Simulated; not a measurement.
TiP: equation of state with LDA

The system is TiP.

```
Ti P
1.0
     4.23391    0.00000    0.00000
    -2.11696    3.66667    0.00000
     0.00000    0.00000    4.87092
Ti P
2 2
Direct
  0.33333 0.66667 0.25000
  0.66667 0.33333 0.75000
  0.66667 0.33333 0.25000
  0.33333 0.66667 0.75000
```

The cell comes from a database or a generator and needn't be the stable form of this composition.

```json
{
  "Program": "unnamed code",
  "Task": "equation of state",
  "Functional": "LDA",
  "Potentials or basis": "built-in PAW",
  "Cutoff": "420 eV",
  "Density cutoff": "1680 eV",
  "k mesh": "7 × 7 × 6",
  "Occupations": "fermi-dirac, width 0.05 eV",
  "Spin": "no spin polarisation"
}
```

- Equilibrium volume: 17.83 Å³/atom (rough: see the caveat)
- Bulk modulus at fixed shape and positions: 120 GPa (rough)

Energy against volume, from the lowest point:
```
volume (Å³/atom)  energy (meV/atom)
          17.770               0.00
          18.148               2.04
          18.526               9.57
          18.905              22.03
          19.283              38.94
          19.661              59.83
          20.039              84.30
```

All runs of the series together: 13 s on 2 threads of Arm Neoverse V2, with other jobs on the host.

Caveat: the minimum lies near or beyond the end of the volumes run; the cell was scaled at fixed shape and fractional positions, which overstates the stiffness of a crystal with free parameters, most of all of layers and chains.
